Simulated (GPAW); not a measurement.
# NaTiO2 (R-3m) in GPAW: single point with PBE

Aim: the single point of NaTiO2 with PBE.

Everything below comes from runs of GPAW 26.7.0. Logs are shortened: lines on timing, memory, paths and dates and some standing lists are left out, and cuts for length are marked. The log counts tension as positive stress, the text compression.

### Step 1. Starting point

It takes space group R-3m (No. 166, trigonal). Conventional cell: a = 3.013 Å, b = 3.013 Å, c = 16.197 Å, α = 90.00°, β = 90.00°, γ = 120.00°. Ti (site symmetry -3m) is surrounded by 6 O at 2.07 Å. Na (site symmetry -3m) has 6 O at 2.35 Å as nearest neighbours. Around O (site symmetry 3m) lie 3 Ti at 2.07 Å and 3 Na at 2.35 Å.

The cell comes from a database or a generator and needn't be the stable form of this composition.

### Step 2. Single point, PBE

File run.py:

```python
from ase.dft.bandgap import bandgap
from ase.io import read, write
from ase.units import GPa
from gpaw import GPAW, PW

atoms = read('NaTiO2.xyz')

calc = GPAW(mode=PW(600),
            xc='PBE',
            kpts={'size': (8, 8, 8), 'gamma': True},
            occupations={'name': 'fermi-dirac', 'width': 0.05},
            nbands=29,
            maxiter=120,
            txt='gpaw.txt')
atoms.calc = calc
energy = atoms.get_potential_energy()
forces = atoms.get_forces()
stress = atoms.get_stress()
calc.write('gs.gpw')
write('result.traj', atoms)
print(f'Energy: {energy:.6f} eV')
print('Forces (eV/A):')
print(forces.round(4))
print('Stress (GPa):', (stress / GPa).round(3))
print('Fermi level:', round(calc.get_fermi_level(), 4), 'eV')
print(f'Gap: {bandgap(calc)[0]:.4f} eV, direct: {bandgap(calc, direct=True)[0]:.4f} eV')
```

File NaTiO2.xyz:

```xyz
4
Lattice="1.5065914500 0.8698309792 5.3990454898 -1.5065914500 0.8698309792 5.3990454898 0.0000000000 -1.7396619584 5.3990454898" Properties=species:S:1:pos:R:3 pbc="T T T"
Ti     0.0000000000      0.0000000000      8.0985682347
Na     0.0000000000      0.0000000000      0.0000000000
O      0.0000000000      0.0000000000      3.8257051624
O      0.0000000000      0.0000000000     12.3714313070
```

Potentials or basis: GPAW PAW data sets (gpaw-data 1.2.1), pw.

Started as:

```console
$ OMP_NUM_THREADS=1 python run.py
```

gpaw.txt:

```text
__  _  _
 | _ |_)|_||  |
 |__||  | ||/\| - 26.7.0

Input parameters:
  mode=PW(ecut=600.0),
  kpts=MonkhorstPack(size=(8, 8, 8), gamma=True),
  maxiter=120,
  nbands=29,
  occupations=Occupations(name='fermi-dirac', width=0.05),
  xc=XC(name='PBE')

Diagonalizing LCAO Hamiltonian
Converting LCAO to pw mode

       O

       Ti

       O

       Na

Atoms  # Å, Bohr magnetons
|   | symbol |        x |        y |         z |    initial magnetic moments |
|---|--------|----------|----------|-----------|-----------------------------|
| 0 |     Ti | 0.000000 | 0.000000 |  8.098568 | ( 0.0000,  0.0000,  0.0000) |
| 1 |     Na | 0.000000 | 0.000000 |  0.000000 | ( 0.0000,  0.0000,  0.0000) |
| 2 |      O | 0.000000 | 0.000000 |  3.825705 | ( 0.0000,  0.0000,  0.0000) |
| 3 |      O | 0.000000 | 0.000000 | 12.371431 | ( 0.0000,  0.0000,  0.0000) |

Unit cell  # Å
| periodic |         x |         y |        z |  lengths |    angles |
|----------|-----------|-----------|----------|----------|-----------|
|      yes |  1.506591 |  0.869831 | 5.399045 | 5.672399 | 30.805261 |
|      yes | -1.506591 |  0.869831 | 5.399045 | 5.672399 | 30.805261 |
|      yes |  0.000000 | -1.739662 | 5.399045 | 5.672399 | 30.805261 |

Number of symmetries: 12
Symmetry operations  # r_c * U_cc + t_c -> r_c
|    | kind |            matrix            |
|----|------|------------------------------|
|  0 |  E   |  1, 0, 0,  0, 1, 0,  0, 0, 1 |
|  1 |  σ   |  1, 0, 0,  0, 0, 1,  0, 1, 0 |
|  2 |  σ   |  0, 1, 0,  1, 0, 0,  0, 0, 1 |
|  3 |  C3  |  0, 1, 0,  0, 0, 1,  1, 0, 0 |
|  4 |  C3  |  0, 0, 1,  1, 0, 0,  0, 1, 0 |
|  5 |  σ   |  0, 0, 1,  0, 1, 0,  1, 0, 0 |
|  6 |  C2  |  0, 0,-1,  0,-1, 0, -1, 0, 0 |
|  7 |  S6  |  0, 0,-1, -1, 0, 0,  0,-1, 0 |
|  8 |  S6  |  0,-1, 0,  0, 0,-1, -1, 0, 0 |
|  9 |  C2  |  0,-1, 0, -1, 0, 0,  0, 0,-1 |
| 10 |  C2  | -1, 0, 0,  0, 0,-1,  0,-1, 0 |
| 11 |  i   | -1, 0, 0,  0,-1, 0,  0, 0,-1 |

BZ-sampling:
  Number of BZ points: 512
  Number of IBZ points: 65

  Monkhorst-Pack size: [8, 8, 8]
  Monkhorst-Pack shift: [0.0625, 0.0625, 0.0625]

K-points  # in reciprocal-cell coordinates
|     |                                coordinates |     weight |
|-----|--------------------------------------------|------------|
|   0 | (  0.00000000,   0.00000000,   0.00000000) | 0.00195312 |
|   1 | (  0.12500000,   0.00000000,  -0.12500000) | 0.01171875 |
|   2 | (  0.12500000,   0.00000000,   0.00000000) | 0.01171875 |
|   3 | (  0.12500000,   0.12500000,  -0.12500000) | 0.01171875 |
|   4 | (  0.12500000,   0.12500000,   0.00000000) | 0.01171875 |
|   5 | (  0.12500000,   0.12500000,   0.12500000) | 0.00390625 |
|   6 | (  0.25000000,  -0.12500000,  -0.12500000) | 0.01171875 |
|   7 | (  0.25000000,   0.00000000,  -0.25000000) | 0.01171875 |
|   8 | (  0.25000000,   0.00000000,  -0.12500000) | 0.02343750 |
|   9 | (  0.25000000,   0.00000000,   0.00000000) | 0.01171875 |
| ... |                                            |            |
|  64 | (  0.50000000,   0.50000000,   0.50000000) | 0.00195312 |

Plane wave coefficients: 1440
Cutoff: 600.0 eV

Spin-components: 1 (collinear spins)
Bands:           29
Projectors:      21
Spin-degeneracy: 2
Datatype:        complex128

Parallelization:
  kpt:    1
  domain: 1
  band:   1

Density:
  Valence electrons: 31.0
  Components: 1
  Grid points: [35 35 35]
  Charge: 0.0  # |e|

Potential:
  Grid points: [35 35 35]

species:
  Ti:
    name:    Titanium
    Z:       22.0
    valence: 12
    core:    10
    charge:  0.0  # [|e|]
    compensation charges:
      type: gauss
      rc: 0.38  # [Å]
      lmax: 2
    cutoffs:
      filter: 2.23  # [Å]
      core: 1.02  # [Å]
    projectors
    | kind |    occ | energy [eV] | rcut [Å] |
    |------|--------|-------------|----------|
    |   3s |  2.000 |     -62.623 |    1.270 |
    |   4s |  2.000 |      -4.466 |    1.270 |
    |   3p |  6.000 |     -38.862 |    1.058 |
    |   4p |  0.000 |      -1.466 |    1.058 |
    |   3d |  2.000 |      -4.258 |    1.058 |
    |    d |        |      22.953 |    1.058 |

    Using partial waves for Ti as LCAO basis

  Na:
    name:    Sodium
    Z:       11.0
    valence: 7
    core:    4
    charge:  0.0  # [|e|]
    compensation charges:
      type: gauss
      rc: 0.37  # [Å]
      lmax: 2
    cutoffs:
      filter: 2.17  # [Å]
      core: 2.59  # [Å]
    projectors
    | kind |    occ | energy [eV] | rcut [Å] |
    |------|--------|-------------|----------|
    |   3s |  1.000 |      -2.744 |    1.201 |
    |   2p |  6.000 |     -28.672 |    1.217 |
    |   3p |  0.000 |      -0.743 |    1.217 |
    |    s |        |      24.468 |    1.201 |
    |    d |        |       0.000 |    1.238 |

    Using partial waves for Na as LCAO basis

  O:
    name:    Oxygen
    Z:       8.0
    valence: 6
    core:    2
    charge:  0.0  # [|e|]
    compensation charges:
      type: gauss
      rc: 0.21  # [Å]
      lmax: 2
    cutoffs:
      filter: 1.17  # [Å]
      core: 0.83  # [Å]
    projectors
    | kind |    occ | energy [eV] | rcut [Å] |
    |------|--------|-------------|----------|
    |   2s |  2.000 |     -23.961 |    0.688 |
    |   2p |  4.000 |      -9.029 |    0.598 |
    |    s |        |       3.251 |    0.688 |
    |    p |        |      18.182 |    0.598 |
    |    d |        |       0.000 |    0.619 |

    Using partial waves for O as LCAO basis

Reference energy: -31724.329382  # eV

eigensolver:
  PPCG
  Converge bands: occupied
  niter=2

density mixing:
  MSR1-Mixer
  Pratt-step length: 0.05
  Maximum mixing coefficient: 0.75
  Old densities: 10
  SVD Regularization: 0.005
  Good broyden scale: 1.0
  Trust region scale: 1.0
  Backstep threshold: 4.0
  History deletion threshold: 6.0
  Fourier metric: weight=20.0, sigma=0.015

occupation numbers:
  Fermi-Dirac:
    width: 0.0500  # eV

poisson solver:
  ecut: 4800.0  # eV

xc functional:
  name: PBE with 2 nearest neighbor stencil

convergence criteria:
- Maximum [total energy] change in last 3 cyles: 0.0005 eV / valence electron
- Maximum integral of absolute [dens]ity change: 0.0001 electrons / valence electron
- Maximum integral of absolute [eigenst]ate change: 4e-08 eV^2 / valence electron
maximum number of iterations: 120

SCF iterations
|iter     | |      energy | eigst |  dens |
|---------|-|-------------|-------|-------|
|iter:   1| |  -31.108222 | -0.08 |       |
|iter:   2| |  -30.084600 | -2.27 | -0.94 |
|iter:   3| |  -28.018279 | -1.29 | -1.01 |
|iter:   4| |  -27.962291 | -2.64 | -1.53 |
|iter:   5| |  -27.957100 | -3.10 | -1.74 |
|iter:   6| |  -27.957398c| -3.71 | -2.11 |
|iter:   7| |  -27.957508c| -5.12 | -3.01 |
|iter:   8| |  -27.957530c| -6.32 | -3.53 |
|iter:   9| |  -27.957529c| -7.62c| -4.15c|

Converged in 9 steps
Energy contributions relative to reference atoms: (reference = -31724.329382)

Energy contributions:
  Kinetic:          32.066295
  Coulomb:         -33.002835
  Zero:              0.307799
  External:          0.000000
  Xc:              -27.319645
  Entropy:          -0.018284
  Spinorbit:         0.000000
  ----------------------------
  Free energy:     -27.966671
  Extrapolated:    -27.957529

dipole moment: (-0.000000, 0.000000, -15.071384)  # |e|*Ang

Fermi level: 7.963
Eigenvalues  # (at kpt = [0.000, 0.000, 0.000])
| band index |      eig [eV] | occ [0-2] |
|------------|---------------|-----------|
|          0 |       -50.387 |     2.000 |
|        ... |               |           |
|          7 |       -12.561 |     2.000 |
|          8 |       -11.268 |     2.000 |
|          9 |         0.277 |     2.000 |
|         10 |         2.065 |     2.000 |
|         11 |         2.065 |     2.000 |
|         12 |         3.751 |     2.000 |
[... 8 lines left out ...]
|         21 |        13.959 |     0.000 |
|         22 |        15.993 |     0.000 |
|        ... |               |           |
|         28 |        24.362 |     0.000 |

No gap
No difference between direct/indirect transitions

Forces  # eV/Ang
|        x |        y |        z |
|----------|----------|----------|
|  0.00000 |  0.00000 |  0.00000 |  # Ti   0
|  0.00000 |  0.00000 | -0.00000 |  # Na   1
| -0.00000 | -0.00000 |  0.26449 |  # O    2
|  0.00000 |  0.00000 | -0.26449 |  # O    3

Stress tensor  # eV/Ang^3
|         x |         y |         z |
|-----------|-----------|-----------|
|  0.026181 |  0.000000 | -0.000000 |
|  0.000000 |  0.026181 | -0.000000 |
| -0.000000 | -0.000000 | -0.013026 |

# Writing to gs.gpw (mode='')
```

It took 2.9 min on 1 thread of Arm Neoverse V1, shared host; peak memory 0.3 GiB.

What came out:

```yaml
Free_energy: -27.9667 eV
Pressure: -2.1 GPa
Largest_force: 0.264 eV/Å
Band_gap_on_the_k_mesh: none (metal or under the smearing width)
```

Forces in eV/Å, atoms in the order of the input:
```
Ti   0.000  0.000  0.000
Na   0.000  0.000  0.000
O    0.000  0.000  0.264
O    0.000  0.000 -0.264
```

Stress tensor (GPa, compression positive):
```
-4.19  0.00  0.00
 0.00 -4.19  0.00
 0.00  0.00  2.09
```

Levels at points of the mesh, in eV from the Fermi level:
| k point | band 12 | band 13 | band 14 | band 15 | band 16 | band 17 | band 18 | band 19 | band 20 | band 21 |
| --- | --- | --- | --- | --- | --- | --- | --- | --- | --- | --- |
| (0.00, 0.00, 0.00) | -5.90 | -4.21 | -3.77 | -3.77 | 0.18 | 0.18 | 0.81 | 2.06 | 3.01 | 3.01 |
| (0.50, 0.00, 0.00) | -5.85 | -5.67 | -4.96 | -4.55 | -0.45 | 1.43 | 1.50 | 3.12 | 3.33 | 7.12 |
| (0.50, 0.50, 0.00) | -5.67 | -5.56 | -4.71 | -4.56 | -0.71 | 1.43 | 1.51 | 3.30 | 3.35 | 5.45 |
| (0.50, 0.50, 0.50) | -5.86 | -5.45 | -3.83 | -3.83 | 0.19 | 0.19 | 0.86 | 3.05 | 3.05 | 3.87 |

Caveat: the cutoff is short for stress and forces, so pressures can be off by a GPa or more; an odd number of electrons without spin polarisation forces a metal; a magnetic or distorted state may lie lower; semilocal functionals often make such compounds metallic where correlation or magnetic order opens a gap, which also shifts bond lengths; the program warned that so skewed a cell can give wrong results.
